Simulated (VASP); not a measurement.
# CaPd2 under changes of volume

One of the cells (22.995 Å³/atom); the others are scaled copies at fixed shape and fractional positions:

```xyz
3
Lattice="-1.9411 1.9411 4.5770 1.9411 -1.9411 4.5770 1.9411 1.9411 -4.5770" Properties=species:S:1:pos:R:3 pbc="T T T"
Pd    1.9411    0.0000    2.2885
Pd    0.0000    1.9411    2.2885
Ca    0.0000    0.0000    0.0000
```

The cell comes from a database or a generator and needn't be the stable form of this composition.

| Item | Value |
| --- | --- |
| Program | VASP 6.6.1 |
| Functional | PBE |
| Potentials or basis | VASP PAW PBE potentials, release 64 (Pd, Ca_sv) |
| Cutoff | 520 eV |
| k mesh | 10 × 10 × 10 |
| Occupations | fermi-dirac, width 0.05 eV |
| Spin | no spin polarisation |

```csv
volume (Å³/atom),energy over the lowest point (meV/atom),pressure (GPa)
21.191,13.50,4.1
21.642,4.41,2.3
22.093,0.00,0.7
22.995,3.22,-1.9
23.446,?,?
23.897,19.72,-4.0
```

Problem. What does the run at 23.446 Å³/atom give?

Solution. Energy over the lowest point 9.99 meV/atom; pressure -3.0 GPa.

Worked out: A Birch-Murnaghan fit of order 3 (a polynomial in V^(-2/3)) to the other rows has its minimum at 22.34 Å³/atom with B0 = V·E''(V) = 69 GPa and B' = 4.7 at fixed shape and positions, which overstates the stiffness. It gives 10.00 meV/atom at 23.446 Å³/atom, against the run's 9.99, and -dE/dV = -3.0 GPa, against -3.0.

Energies are extrapolated to zero smearing.

Run times: 6 timed runs behind this (PBE equation of state; inputs of 3 atoms) took 2.9 to 3.9 min of wall time each (median 3.5 min), on one MPI rank of Intel Xeon Platinum 8375C (Ice Lake). Launch command: `mpirun -np 1 vasp_std > vasp.out`. The hosts were shared with other jobs.
